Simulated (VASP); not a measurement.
# CsH (Pm-3m) in VASP: notebook

The runs below take CsH through single point, with PBE.

Everything below comes from runs of VASP 6.6.1. Logs are shortened: lines on timing, memory, paths and dates and some standing lists are left out, and cuts for length are marked.

## (1) The crystal as given

The structure is cubic, space group Pm-3m (No. 221). The conventional cell has a = 3.818 Å, b = 3.818 Å, c = 3.818 Å, α = 90.00°, β = 90.00°, γ = 90.00°. Cs (site symmetry m-3m) has 8 H at 3.31 Å as nearest neighbours. Around H (site symmetry m-3m) lie 8 Cs at 3.31 Å.

The cell comes from a database or a generator and needn't be the stable form of this composition.

## (2) Single point, PBE

The input, INCAR:

```
PREC = Accurate
ENCUT = 550
EDIFF = 1E-6
ISMEAR = -1
SIGMA = 0.1
LREAL = False
LASPH = True
NELM = 100
ALGO = Normal
ISIF = 2
LWAVE = False
LCHARG = False
GGA = PE
ADDGRID = False
```

The input, KPOINTS:

```
regular mesh
0
Gamma
  9 9 9
```

The input, POSCAR:

```
CsH
1.0
    3.8184085400      0.0000000000      0.0000000000
    0.0000000000      3.8184085400      0.0000000000
    0.0000000000      0.0000000000      3.8184085400
Cs H
1 1
Direct
    0.0000000000      0.0000000000      0.0000000000
    0.5000000000      0.5000000000      0.5000000000
```

Potentials or basis: VASP PAW PBE potentials, release 64 (Cs_sv, H).

Started as:

```
> cat potpaw_PBE.64/Cs_sv/POTCAR potpaw_PBE.64/H/POTCAR > POTCAR
> mpirun -np 1 vasp_std > vasp.out
```

OUTCAR:

```text
PREC = Accurate
   ENCUT = 550
   EDIFF = 1E-6
   ISMEAR = -1
   LREAL = False
   LASPH = True
   NELM = 100
   ISIF = 2
   GGA = PE

 Found     35 irreducible k-points:

 Following reciprocal coordinates:
            Coordinates               Weight
  0.000000  0.000000  0.000000      1.000000
  0.111111  0.000000  0.000000      6.000000
  0.222222  0.000000  0.000000      6.000000
  0.333333  0.000000  0.000000      6.000000
  0.444444  0.000000  0.000000      6.000000
  0.111111  0.111111  0.000000     12.000000
   k-points           NKPTS =     35   k-points in BZ     NKDIM =     35   number of bands    NBANDS=      9
   number of dos      NEDOS =    301   number of ions     NIONS =      2
   total plane-waves  NPLWV =  27000
   dimension x,y,z NGX =    30 NGY =   30 NGZ =   30
   dimension x,y,z NGXF=    60 NGYF=   60 NGZF=   60
   ions per type =               1   1
   NGX,Y,Z   is equivalent  to a cutoff of  13.06, 13.06, 13.06 a.u.
   NGXF,Y,Z  is equivalent  to a cutoff of  26.12, 26.12, 26.12 a.u.
 SYSTEM =  unknown system
   PREC   = accura    normal or accurate (medium, high low for compatibility)
   ISTART =      0    job   : 0-new  1-cont  2-samecut
   ICHARG =      2    charge: 1-file 2-atom 10-const
   ISPIN  =      1    spin polarized calculation?
   LNONCOLLINEAR =      F non collinear calculations
   LSORBIT =      F    spin-orbit coupling
   LASPH  =      T    aspherical Exc in radial PAW
   ENCUT  =  550.0 eV  40.42 Ry    6.36 a.u.   7.30  7.30  7.30*2*pi/ulx,y,z
   NELM   =    100;   NELMIN=  2; NELMDL= -5     # of ELM steps
   EDIFF  = 0.1E-05   stopping-criterion for ELM
   LREAL  =      F    real-space projection
   EDIFFG = 0.1E-04   stopping-criterion for IOM
   NSW    =      0    number of steps for IOM
   IBRION =     -1    ionic relax: 0-MD 1-quasi-New 2-CG
   NFREE  =      0    steps in history (QN), initial steepest desc. (CG)
   ISIF   =      2    stress and relaxation
   ISYM   =      2    0-nonsym 1-usesym 2-fastsym
   POTIM  = 0.5000    time-step for ionic-motion
   TEBEG  =    0.0;   TEEND  =   0.0 temperature during run
   PSTRESS=    0.0 pullay stress
   NELECT =      10.0000    total number of electrons
   NUPDOWN=      -1.0000    fix difference up-down
   EMIN   =  10.00;   EMAX   =-10.00  energy-range for DOS
   EFERMI =   0.00;   METHOD = LEGACY
   ISMEAR =    -1;   SIGMA  =   0.10  broadening in eV -4-tet -1-fermi 0-gaus
   EFERMI_NEDOS =   21; number of points for ismear=-14 and -15
   IALGO  =     38    algorithm
   IMIX   =      4    mixing-type and parameters
     AMIX     =   0.40;   BMIX     =  1.00
     AMIX_MAG =   1.60;   BMIX_MAG =  1.00
  volume/ion in A,a.u.               =      27.84       187.85
  Fermi-wavevector in a.u.,A,eV,Ry     =   0.923689  1.745519 11.608509  0.853201
  Thomas-Fermi vector in A             =   2.049353
   LORBIT       =      0    0 simple, 1 ext, 2 COOP (PROOUT), +10 PAW based schemes
   GGA     = PE    functional components
   LHFCALC =     F    Hartree Fock is set to
   AEXX    =    0.0000 exact exchange contribution
   IVDW    =     0    specifies the selected vdW correction
   LEPSILON=     F    determine dielectric tensor
   LRPA    =     F    only Hartree local field effects (RPA)
 non-spin polarized calculation
  energy-cutoff  :      550.00
  volume of cell :       55.67
 maximum number of plane-waves:      1647
 NGX is ok and might be reduce to    30
   NGX = 15   NGY = 15   NGZ = 15

 number of electron      10.0000003 magnetization

 Free energy of the ion-electron system (eV)
  ---------------------------------------------------
  ext. energy  EPLUGINS =         0.00000000
  ---------------------------------------------------
  free energy    TOTEN  =        -4.44513061 eV

  energy without entropy =       -4.44513054  energy(sigma->0) =       -4.44513057

 E-fermi :   1.9903     XC(G=0):  -7.9422

 val. band max:        0.5338710343   @ k =   0.4444   0.4444   0.4444
 cond. band min:       3.4378592198   @ k =   0.4444   0.0000   0.0000
 fundamental gap:      2.9039881855
 Fermi energy:         1.9902634585

 k-point     1 :       0.0000    0.0000    0.0000
  band No.  band energies     occupation
      1     -21.1328      2.00000
      2      -7.2113      2.00000
      3      -7.2113      2.00000
      4      -7.2113      2.00000
      5      -1.2745      2.00000
      6       4.0517      0.00000
      7       4.0517      0.00000
      8       7.8466      0.00000
      9      10.0910      0.00000

 k-point     2 :       0.1111    0.0000    0.0000
  band No.  band energies     occupation
      1     -21.1152      2.00000
      2      -7.4255      2.00000
      3      -7.1938      2.00000
      4      -7.1938      2.00000
      5      -1.0853      2.00000
      6       4.1257      0.00000
      7       4.3048      0.00000
      8       7.5146      0.00000
      9       9.1856      0.00000

 k-point     3 :       0.2222    0.0000    0.0000
  band No.  band energies     occupation
      1     -21.0700      2.00000
      2      -7.9110      2.00000
      3      -7.1489      2.00000
      4      -7.1489      2.00000
      5      -0.6258      2.00000
      6       4.3293      0.00000
      7       4.5470      0.00000
      8       7.4520      0.00000
      9       8.0857      0.00000

 k-point     4 :       0.3333    0.0000    0.0000
  band No.  band energies     occupation
      1     -21.0175      2.00000
      2      -8.3926      2.00000
      3      -7.0969      2.00000
      4      -7.0969      2.00000
      5      -0.0718      2.00000
      6       4.0316      0.00000
      7       4.5974      0.00000
      8       7.2704      0.00000
      9       7.2704      0.00000

 k-point     5 :       0.4444    0.0000    0.0000
  band No.  band energies     occupation
      1     -20.9825      2.00000
      2      -8.6779      2.00000
      3      -7.0622      2.00000
      4      -7.0622      2.00000
      5       0.3723      2.00000
      6       3.4379      0.00000
      7       4.8022      0.00000
      8       6.8412      0.00000
      9       6.8412      0.00000

 k-point     6 :       0.1111    0.1111    0.0000
  band No.  band energies     occupation
      1     -21.0977      2.00000
      2      -7.4322      2.00000
      3      -7.3767      2.00000
      4      -7.1765      2.00000
      5      -0.9155      2.00000
      6       4.2721      0.00000
      7       4.5054      0.00000
      8       7.1183      0.00000
      9       9.0038      0.00000

 [... further k-points ...]

------------------------ aborting loop because EDIFF is reached ----------------------------------------

  FORCE on cell =-STRESS in cart. coord.  units (eV):
  Direction    XX          YY          ZZ          XY          YZ          ZX
  --------------------------------------------------------------------------------------
  -------------------------------------------------------------------------------------
  Total        0.1458923      0.1458923      0.1458923      0.0000000      0.0000000      0.0000000
  in kB        4.1985160      4.1985160      4.1985160      0.0000000      0.0000000      0.0000000
  external PRESSURE =       4.1985160 kB  Pullay stress =       0.0000000 kB

 VOLUME and BASIS-vectors are now :
 -----------------------------------------------------------------------------
  energy-cutoff  :      550.00
  volume of cell :       55.67
      direct lattice vectors                 reciprocal lattice vectors
     3.818408540  0.000000000  0.000000000     0.261889211  0.000000000  0.000000000
     0.000000000  3.818408540  0.000000000     0.000000000  0.261889211  0.000000000
     0.000000000  0.000000000  3.818408540     0.000000000  0.000000000  0.261889211

 POSITION                                       TOTAL-FORCE (eV/Angst)
 -----------------------------------------------------------------------------------
      0.00000      0.00000      0.00000         0.000000      0.000000      0.000000
      1.90920      1.90920      1.90920         0.000000      0.000000      0.000000
 -----------------------------------------------------------------------------------
    total drift:                                0.000000     -0.000000     -0.000000

  FREE ENERGIE OF THE ION-ELECTRON SYSTEM (eV)
  ---------------------------------------------------
  free  energy   TOTEN  =        -4.4451306058 eV

  energy  without entropy=       -4.4451305383  energy(sigma->0) =       -4.44513057
```

Run time: 14 s. Hardware: 1 thread of Intel Xeon Platinum 8259CL at 2.50GHz (Skylake/Cascade Lake), shared host; peak memory 0.17 GiB.

These settings aren't checked as converged: the numbers below hold their error.

Results:

```yaml
Free_energy: -4.4451 eV
Pressure: 0.4 GPa
Band_gap_on_the_k_mesh: 2.90 eV, indirect (least direct gap 3.01 eV)
```

Caveat: spin-orbit coupling is left out, which moves the levels of the heavy elements; an odd mesh through Γ misses points on the zone boundary, where band edges often lie.

## (3) Single point, PBE

Changes to INCAR since step 2:

```diff
@@ -1,3 +1,3 @@
 PREC = Accurate
-ENCUT = 550
+ENCUT = 250
 EDIFF = 1E-6
```

The input, KPOINTS:

```
regular mesh
0
Gamma
  15 15 15
```

POSCAR is that of step 2.

Potentials or basis: VASP PAW PBE potentials, release 64 (Cs_sv, H).

Started as:

```
> cat potpaw_PBE.64/Cs_sv/POTCAR potpaw_PBE.64/H/POTCAR > POTCAR
> mpirun -np 1 vasp_std > vasp.out
```

Wall time 14 s (1 thread of Intel Xeon Platinum 8259CL at 2.50GHz (Skylake/Cascade Lake), shared host); peak memory 0.13 GiB.

These settings aren't checked as converged: the numbers below hold their error.

Results:

- Free energy: -4.4335 eV
- Band gap on the k mesh: 2.72 eV, indirect (least direct gap 2.81 eV)

Caveat: the cutoff is under 1.25 times the usual one of these potentials, so pressure, stress and relaxed cells hold a basis-set (Pulay) error; spin-orbit coupling is left out, which moves the levels of the heavy elements; an odd mesh through Γ misses points on the zone boundary, where band edges often lie.

## (4) Single point, PBE

Changes to INCAR since step 3:

```diff
@@ -1,3 +1,3 @@
 PREC = Accurate
-ENCUT = 250
+ENCUT = 350
 EDIFF = 1E-6
```

KPOINTS is that of step 3.

POSCAR is that of step 3.

Started as:

```
> cat potpaw_PBE.64/Cs_sv/POTCAR potpaw_PBE.64/H/POTCAR > POTCAR
> mpirun -np 1 vasp_std > vasp.out
```

Run time: 15 s. Hardware: 1 thread of Intel Xeon Platinum 8259CL at 2.50GHz (Skylake/Cascade Lake), shared host; peak memory 0.16 GiB.

The run converged, but some of its settings lie outside the range that counts as converged, so its numbers aren't taken as properties of the crystal.

Results:

| Item | Value |
| --- | --- |
| Free energy | -4.4411 eV |
| Pressure | 0.2 GPa |
| Band gap on the k mesh | 2.74 eV, indirect (least direct gap 2.83 eV) |

Caveat: spin-orbit coupling is left out, which moves the levels of the heavy elements; an odd mesh through Γ misses points on the zone boundary, where band edges often lie.

## (5) For comparison

An earlier run on the cell as given: functional PBE; potentials or basis VASP PAW PBE potentials, release 64 (Cs_sv, H); cutoff 520 eV; k mesh 7 × 7 × 7; occupations fermi-dirac, width 0.05 eV; no spin polarisation.

* Pressure: 0.4 GPa
* Band gap on the k mesh: 3.05 eV, indirect (least direct gap 3.17 eV)
